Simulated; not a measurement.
Molecular dynamics on a 2×2×3 supercell (24 atoms) of GaN (Fm-3m), relaxed with r2SCAN. Forces come from PBEsol: a Nosé-Hoover thermostat at fixed volume, 600 K, steps of 3 fs. Classical nuclei, no spin polarisation; a few dozen steps show the first response, not equilibrium.

```yaml
crystal:
  lattice:
    - [0.0, 4.2170307379, 4.2170307379]
    - [4.2170307379, 0.0, 4.2170307379]
    - [6.3255461068, 6.3255461068, 0.0]
  atoms:
    - { symbol: Ga, position: [0.25, 0.25, 0.1666666667] }
    - { symbol: "N", position: [0.0, 0.0, 0.0] }
    - { symbol: Ga, position: [0.25, 0.25, 0.5] }
    - { symbol: "N", position: [0.0, 0.0, 0.3333333333] }
    - { symbol: Ga, position: [0.25, 0.25, 0.8333333333] }
    - { symbol: "N", position: [0.0, 0.0, 0.6666666667] }
    - { symbol: Ga, position: [0.25, 0.75, 0.1666666667] }
    - { symbol: "N", position: [0.0, 0.5, 0.0] }
    - { symbol: Ga, position: [0.25, 0.75, 0.5] }
    - { symbol: "N", position: [0.0, 0.5, 0.3333333333] }
    - { symbol: Ga, position: [0.25, 0.75, 0.8333333333] }
    - { symbol: "N", position: [0.0, 0.5, 0.6666666667] }
    - { symbol: Ga, position: [0.75, 0.25, 0.1666666667] }
    - { symbol: "N", position: [0.5, 0.0, 0.0] }
    - { symbol: Ga, position: [0.75, 0.25, 0.5] }
    - { symbol: "N", position: [0.5, 0.0, 0.3333333333] }
    - { symbol: Ga, position: [0.75, 0.25, 0.8333333333] }
    - { symbol: "N", position: [0.5, 0.0, 0.6666666667] }
    - { symbol: Ga, position: [0.75, 0.75, 0.1666666667] }
    - { symbol: "N", position: [0.5, 0.5, 0.0] }
    - { symbol: Ga, position: [0.75, 0.75, 0.5] }
    - { symbol: "N", position: [0.5, 0.5, 0.3333333333] }
    - { symbol: Ga, position: [0.75, 0.75, 0.8333333333] }
    - { symbol: "N", position: [0.5, 0.5, 0.6666666667] }
kpoints:
  mp_grid: { grid: [4, 4, 2] }
hamiltonian:
  xc: pbesol
scf:
  occupations: { method: fermi_dirac, width: 0.052 }
md:
  ensemble: nvt_nose_hoover
  temperature: 600
  timestep: 3.0
  n_steps: 20
  initial_velocities: maxwell_boltzmann
  seed: 7446
```

Command: `dft run input.yaml --threads 4 --pin off --max-ram 3686MiB --backend cpu --events-out ev --progress --plain --runs-dir out`.

**Question.** It ran on 4 threads of Arm Neoverse V2, on a shared host. About how long did it take, and what peak of host memory did it reach?

**Answer.** About 4.3 min, with a peak of 1.4 GiB.

| step | t (fs) | T (K) | free energy F from step 0 (meV/atom) | kinetic energy (meV/atom) | largest force (eV/Å) |
| --- | --- | --- | --- | --- | --- |
| 0 | 0 | 600 | 0.0 | 74.3 | 0.00 |
| 1 | 3 | 574 | 3.2 | 71.2 | 0.59 |
| 2 | 6 | 505 | 11.9 | 62.6 | 1.12 |
| 3 | 9 | 414 | 23.5 | 51.2 | 1.53 |
| 4 | 12 | 326 | 34.7 | 40.3 | 1.79 |
| 5 | 15 | 265 | 42.4 | 32.8 | 1.99 |
| 6 | 18 | 240 | 45.4 | 29.8 | 2.04 |
| 7 | 21 | 247 | 44.5 | 30.6 | 1.85 |
| 8 | 24 | 266 | 42.2 | 32.9 | 1.84 |
| 9 | 27 | 275 | 41.1 | 34.1 | 2.03 |
| 10 | 30 | 263 | 42.9 | 32.6 | 2.19 |
| 11 | 33 | 232 | 47.2 | 28.7 | 2.30 |
| 12 | 36 | 196 | 52.0 | 24.2 | 2.29 |
| 13 | 39 | 174 | 55.1 | 21.5 | 2.14 |
| 14 | 42 | 177 | 54.9 | 22.0 | 1.88 |
| 15 | 45 | 208 | 51.3 | 25.8 | 1.83 |
| 16 | 48 | 255 | 45.8 | 31.6 | 1.60 |
| 17 | 51 | 303 | 40.2 | 37.6 | 1.35 |
| 18 | 54 | 337 | 36.7 | 41.7 | 1.39 |
| 19 | 57 | 346 | 36.2 | 42.9 | 1.41 |
| 20 | 60 | 333 | 38.7 | 41.2 | 1.63 |

The temperature starts at 600 K, is lowest at step 13 (174 K, 39 fs) and ends at 333 K. The thermostat hasn't had time to restore it. The atoms start on their lattice sites with kinetic energy alone, so much of it first passes into potential energy. By the last step the atoms have moved 0.11 Å in the root mean square, the drift of the whole cell taken out, 0.20 Å at most.

Positions (Å) and forces (eV/Å) at step 20:
```
Ga   2.062   2.104   2.075     0.701   0.220  -0.293
N    0.110  -0.007   0.072    -0.453  -0.198  -0.944
Ga   4.233   4.286   2.040    -0.225  -0.204   0.069
N    2.149   2.153  -0.030    -0.544  -0.161   0.077
Ga   6.417   6.367   2.102    -0.741  -0.196   0.154
N    4.205   4.091  -0.026    -0.025   1.628   0.007
Ga   4.186   2.114   4.208     0.475  -0.412  -0.020
N    2.092   0.024   2.175     0.447  -0.290   0.167
Ga   6.325   4.312   4.200     0.221  -0.764   0.331
N    4.146   2.148   2.154     0.276  -0.421   0.164
Ga   8.477   6.291   4.270    -0.091   0.173  -0.332
N    6.280   4.272   2.146     0.096  -0.330   0.288
Ga   2.215   4.146   4.209    -1.176   0.707  -0.058
N    0.049   2.180   2.038    -0.125  -0.157   0.478
Ga   4.201   6.270   4.264    -0.027   0.894  -0.511
N    2.185   4.237   2.153    -0.345   0.442  -0.636
Ga   6.436   8.488   4.143    -0.966  -0.150   0.446
N    4.343   6.357   2.115    -0.190  -0.680  -0.495
Ga   4.181   4.176   6.288     0.066   0.386   0.831
N    2.133   2.092   4.229     0.097   0.148   0.385
Ga   6.158   6.339   6.382     0.813  -0.047  -0.166
N    4.198   4.258   4.278     0.720   0.019  -0.144
Ga   8.314   8.292   6.369     0.605   0.892  -0.139
N    6.313   6.500   4.271     0.390  -1.498   0.342
```
